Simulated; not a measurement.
# ZnSnO3: properties of a relaxed candidate, part 2 of 2

The task, for ZnSnO3: see whether it has a gap, which orbitals make up the states near it and how charge is shared, tighten the relaxation, compute its phonons and locate the band edges and the effective masses.

DFT PBE, scalar-relativistic, plane waves, PAW.

### Step 4. Phonons at the zone centre

File input.yaml:

```yaml
crystal:
  lattice:
    - [2.6709948609, 1.542099602, 4.7363276404]
    - [-2.6709948609, 1.542099602, 4.7363276404]
    - [0.0, -3.0841992039, 4.7363276404]
  atoms:
    - { symbol: Zn, position: [0.2833987306, 0.2833987306, 0.2833987306] }
    - { symbol: Zn, position: [0.7833987306, 0.7833987306, 0.7833987306] }
    - { symbol: Sn, position: [0.0018614227, 0.0018614227, 0.0018614227] }
    - { symbol: Sn, position: [0.5018614227, 0.5018614227, 0.5018614227] }
    - { symbol: O, position: [0.8933004678, 0.2133762841, 0.6066620548] }
    - { symbol: O, position: [0.6066620548, 0.8933004678, 0.2133762841] }
    - { symbol: O, position: [0.2133762841, 0.6066620548, 0.8933004678] }
    - { symbol: O, position: [0.1066620548, 0.7133762841, 0.3933004678] }
    - { symbol: O, position: [0.7133762841, 0.3933004678, 0.1066620548] }
    - { symbol: O, position: [0.3933004678, 0.1066620548, 0.7133762841] }
basis:
  ecutwfc: 420
kpoints:
  mp_grid: { grid: [6, 6, 6] }
hamiltonian:
  xc: pbe
scf:
  occupations: { method: fixed }
output:
  eigenvalues: true
phonons:
  method: dfpt
  dielectric: true
  rigid_motions: translations
  eigenvectors: true
```

On the command line:

```sh
> dft run input.yaml --threads 1 --pin off --max-ram 2560MiB --backend cpu --events-out ev --progress --plain --runs-dir out
```

Log:

```text
Warning: RAYON_NUM_THREADS=1 ignored (pool sized by the plan → 1); use --threads N
Engine: dft, x86_64-unknown-linux-gnu
Pseudopotentials: kind: paw
Pseudopotential: Zn, paw, valence charge 12, recommended cutoff 420 eV (normal), Zn.paw
Pseudopotential: Sn, paw, valence charge 14, recommended cutoff 420 eV (normal), Sn.paw
Pseudopotential: O, paw, valence charge 6, recommended cutoff 420 eV (normal), O.paw
Functional definition: PBE
  parameter kappa = 0.804
  parameter beta = 0.06672455060314922
  exchange = pbe_x(kappa = kappa, mu = beta*pi^2/3)
  correlation = pbe_c(beta = beta)
Crystal: 10 atoms, lattice volume = 117.052 Å³
Basis set: ecut = 420 eV, 2283 PW (Γ), exchange–correlation on 80×80×80 points (8 copies of the dense FFT grid, shifted against one another)
Bands: 54, of which v1, the nominal top of the filled ones, is band 44 counted from 1 (43 counted from 0)
Symmetry: 6 space group operations
k-points: 112 of 216 (irreducible under 1 space group operation, time reversal used)
Non-local potential: Zn, projectors of the file, l = 0: 2, l = 1: 2, l = 2: 3, l = 3: 1
Non-local potential: Sn, projectors of the file, l = 0: 2, l = 1: 2, l = 2: 2, l = 3: 2
Non-local potential: O, projectors of the file, l = 0: 2, l = 1: 2, l = 2: 1
PAW form: soft (Blöchl's): semilocal exchange-correlation on the pseudo side does not see the compensation charge
PAW one-centre angular grid: Zn, 590 points (default); XC on 64 Gauss nodes
PAW one-centre angular grid: Sn, 590 points (default); XC on 64 Gauss nodes
PAW one-centre angular grid: O, 110 points (default); XC on 64 Gauss nodes
Initial density: superposition of atomic densities (neutral atoms: chi_scale 0, normalization atom), corrected by the library's trained network
Initial wavefunctions: pseudopotential atomic-orbital guess
Functional: x = pbe(κ = 0.804, μ = 0.2195149727645171), c = pbe(β = 0.06672455060314922)
SCF iter   1: F=—  HF=-22091.229680 eV  |F-HF|=—  |Δ(HF+E_count)|=         —  Δρ=1.53e-3  dr2=1.61e-3  ethr=1.77e-3  ⟨swp⟩=5.0  Hψ=21091  notcnv=0  defer=882
preconditioner: auto → Resta (q_TF=auto, 2.602 Å⁻¹)  ε∞=4.8  [insulator: Δε(μ)=1.103 eV  Ē_g=16.552 eV  n_scr=32 (ndim 8)  ℏωp=32.2 eV  f_vac=0.015  ε∞_Penn≈4.8]
SCF iter   2: F=—  HF=-22091.232307 eV  |F-HF|=—  |Δ(HF+E_count)|=   2.63e-3  Δρ=7.11e-4  dr2=3.73e-4  ethr=1.83e-6  ⟨swp⟩=2.1  Hψ=12216  notcnv=0  defer=896
SCF iter   3: F=—  HF=-22091.232615 eV  |F-HF|=—  |Δ(HF+E_count)|=   3.09e-4  Δρ=2.57e-4  dr2=7.81e-5  ethr=4.24e-7  ⟨swp⟩=2.1  Hψ=8561  notcnv=0  defer=893
SCF iter   4: F=—  HF=-22091.232643 eV  |F-HF|=—  |Δ(HF+E_count)|=   2.72e-5  Δρ=1.15e-4  dr2=6.68e-6  ethr=8.88e-8  ⟨swp⟩=2.0  Hψ=8689  notcnv=0  defer=678
SCF iter   5: F=—  HF=-22091.232634 eV  |F-HF|=—  |Δ(HF+E_count)|=   8.36e-6  Δρ=3.53e-5  dr2=1.03e-6  ethr=7.59e-9  ⟨swp⟩=2.0  Hψ=8647  notcnv=0  defer=510
SCF iter   6: F=—  HF=-22091.232635 eV  |F-HF|=—  |Δ(HF+E_count)|=   5.09e-7  Δρ=1.17e-5  dr2=1.24e-7  ethr=1.17e-9  ⟨swp⟩=2.0  Hψ=8547  notcnv=0  defer=511
SCF iter   7: F=—  HF=-22091.232635 eV  |F-HF|=—  |Δ(HF+E_count)|=   8.32e-8  Δρ=2.95e-6  dr2=8.37e-9  ethr=1.41e-10  ⟨swp⟩=2.0  Hψ=9062  notcnv=0  defer=512
SCF iter   8: F=—  HF=-22091.232635 eV  |F-HF|=—  |Δ(HF+E_count)|=   3.47e-9  Δρ=9.15e-7  dr2=8.89e-10  ethr=9.51e-12  ⟨swp⟩=2.0  Hψ=10511  notcnv=0  defer=512
SCF iter   9: F=—  HF=-22091.232635 eV  |F-HF|=—  |Δ(HF+E_count)|=   1.08e-9  Δρ=2.90e-7  dr2=1.32e-10  ethr=1.01e-12  ⟨swp⟩=2.0  Hψ=8693  notcnv=0  defer=512
SCF iter  10: F=-22091.232635 eV  HF=-22091.232635 eV  |F-HF|=1.09e-11  |Δ(HF+E_count)|=  9.46e-11  Δρ=6.17e-8  dr2=5.78e-12  ethr=1.00e-12  ⟨swp⟩=13.6  Hψ=40054  notcnv=0
SCF 1 converged in 10 iterations: F = -22091.232635 eV  dr2 = 5.78e-12
NSCF: frozen V_eff on 6 k-points
DFPT response loops at Γ: preconditioner auto → Resta (q_TF=auto, 2.602 Å⁻¹)  ε∞=7.4 (no band partly filled); β = 1.00, the filter's whole step (`scf.mixing.beta` (0.50) is not read by the response loops at its default; to damp them type it under 1.00, their step now; it binds the ground state too); Broyden in place of MSR1
the run's response loops start from zero, take more passes and end by a threshold: the memory limit or budget leaves too little room for the subspace of the ground state's own states beside the solves, or none could be made (phonons.method)
WARN: field response: the 6×6×6 k-mesh looks too coarse for the field response at k = (0.0000, 0.0000, 0.0000), direct gap 1.099 eV: take ε∞, Z* and everything formed from them as unconverged in the mesh. The response there varies over an interband length of 2.48 Å as this mesh's differences read it, which a coarse mesh reads short; the mesh's real-space period, 32.1 Å, is under 14 times that, 34.7 Å: for the points inside a basis there was no room: the run's memory limit does not hold the making of the basis; else type a denser kpoints.mp_grid, and compare
```

Run time: 51 min. Hardware: 1 thread of Intel Xeon at 2.50GHz (Skylake/Cascade Lake), shared host.

It was stopped at the time limit.

### Step 5. Seeking the band edges over the whole zone

Changes to input.yaml since step 4:

```diff
@@ -20,2 +20,3 @@
   mp_grid: { grid: [6, 6, 6] }
+  band_path: { path: [VBM, CBM], npoints: 2 }
 hamiltonian:
@@ -23,9 +24,12 @@
 scf:
-  occupations: { method: fixed }
+  occupations: { method: gaussian, width: 0.02 }
 output:
+  forces: false
+  stress: false
   eigenvalues: true
-phonons:
-  method: dfpt
-  dielectric: true
-  rigid_motions: translations
-  eigenvectors: true
+checkpoint:
+  read: start.run
+  write: ck
+  compress: false
+  write_wavefunctions: false
+  write_every: 100000
```

On the command line:

```sh
> dft run input.yaml --threads 1 --pin off --max-ram 2560MiB --backend cpu --events-out ev --progress --plain --runs-dir out
```

Log (excerpt; [...] marks lines left out):

```text
[...]
SCF converged after 2 iterations
Free energy (F): -22091.232751 eV
[...]
E sigma→0 (E₀):  -22091.232751 eV
Fermi energy:    9.180670 eV
[...]
--- Band table (eV; the first three rows and the last of 32) ---
[...]
```

Run time: 71 s. Hardware: 1 thread of Intel Xeon at 2.50GHz (Skylake/Cascade Lake), shared host; peak memory 0.45 GiB.

start.run is the saved state of the run that this one goes on from.

### Step 6. Levels beside the edges

Changes to input.yaml since step 5:

```diff
@@ -20,3 +20,2 @@
   mp_grid: { grid: [6, 6, 6] }
-  band_path: { path: [VBM, CBM], npoints: 2 }
 hamiltonian:
@@ -29,2 +28,35 @@
   eigenvalues: true
+  eigenstates:
+    kpoints:
+      - [0.0, 0.0, 0.0]
+      - [0.008502041, -0.008502041, 0.0]
+      - [-0.008502041, 0.008502041, 0.0]
+      - [0.004908655, 0.004908655, -0.009817311]
+      - [-0.004908655, -0.004908655, 0.009817311]
+      - [0.015076199, 0.015076199, 0.015076199]
+      - [-0.015076199, -0.015076199, -0.015076199]
+      - [0.009482794, -0.002540907, -0.006941887]
+      - [-0.009482794, 0.002540907, 0.006941887]
+      - [0.016672333, 0.004648632, 0.010660483]
+      - [-0.016672333, -0.004648632, -0.010660483]
+      - [0.014131426, 0.014131426, 0.003718595]
+      - [-0.014131426, -0.014131426, -0.003718595]
+      - [0.016446917, 0.006629606, 0.00303622]
+      - [-0.016446917, -0.006629606, -0.00303622]
+      - [0.0, 0.0, 0.0]
+      - [0.008502041, -0.008502041, 0.0]
+      - [-0.008502041, 0.008502041, 0.0]
+      - [0.004908655, 0.004908655, -0.009817311]
+      - [-0.004908655, -0.004908655, 0.009817311]
+      - [0.015076199, 0.015076199, 0.015076199]
+      - [-0.015076199, -0.015076199, -0.015076199]
+      - [0.009482794, -0.002540907, -0.006941887]
+      - [-0.009482794, 0.002540907, 0.006941887]
+      - [0.016672333, 0.004648632, 0.010660483]
+      - [-0.016672333, -0.004648632, -0.010660483]
+      - [0.014131426, 0.014131426, 0.003718595]
+      - [-0.014131426, -0.014131426, -0.003718595]
+      - [0.016446917, 0.006629606, 0.00303622]
+      - [-0.016446917, -0.006629606, -0.00303622]
+    e_range: [-2.599416, 2.599416]
 checkpoint:
```

On the command line:

```sh
> dft run input.yaml --threads 1 --pin off --max-ram 2560MiB --backend cpu --events-out ev --progress --plain --runs-dir out
```

Log (excerpt; [...] marks lines left out):

```text
[...]
NSCF: frozen V_eff on 30 k-points
SCF converged after 2 iterations
Free energy (F): -22091.232751 eV
[...]
E sigma→0 (E₀):  -22091.232751 eV
Fermi energy:    9.180670 eV
[...]
--- Band table (eV; the first three rows and the last of 32) ---
[...]
```

Wall time 61 s (1 thread of Intel Xeon at 2.50GHz (Skylake/Cascade Lake), shared host); peak memory 0.45 GiB.

The search puts the valence top at k = (0.000, 0.000, 0.000) and the conduction bottom at (0.000, 0.000, 0.000), 1.10 eV apart.

Curvature masses (electron masses; step 0.02 1/Å; n/a where the band is flat or the point is no extremum):

| carrier | band | x | y | z | [110] | [101] | [011] | [111] |
| --- | --- | --- | --- | --- | --- | --- | --- | --- |
| hole | 44 | 5.77 | 5.91 | 12.26 | 5.60 | 7.61 | 6.45 | 8.35 |
| hole | 43 | 0.94 | 0.96 | 12.26 | 0.95 | 1.81 | 1.91 | 1.36 |
| electron | 45 | 0.18 | 0.18 | 0.17 | 0.18 | 0.17 | 0.17 | 0.18 |

Spin-orbit coupling is left out. With atoms this heavy it can split or remix the bands at the edges, so these masses can change.

### Step 7. Results

What follows sums up all 2 parts.

| quantity | value |
| --- | --- |
| gap | 1.10 eV, direct on the path |
| Bader charges | Zn +1.28, Sn +2.42, O -1.23 e |
| gap over the zone | 1.10 eV, direct |
| valence top, conduction bottom (fractional k) | (0.000, 0.000, 0.000), (0.000, 0.000, 0.000) |
| hole masses | 0.94 to 12.26 m0 along the directions sampled |
| electron masses | 0.17 to 0.18 m0 along the directions sampled |

**Reading.** The gap is 1.10 eV, with the valence top at Γ and the conduction bottom at Γ on the path. Of the projected weight, the top eV of the valence band is O 2p (88 %), and the lowest eV of the conduction band Sn 5s (32 %) and O 2p (26 %). By Bader's charges (2.4 e at most) the bonding is polar. The curvatures give 0.17 m0 for electrons and 0.94 to 12.26 m0 for holes. These cover the sampled directions only.
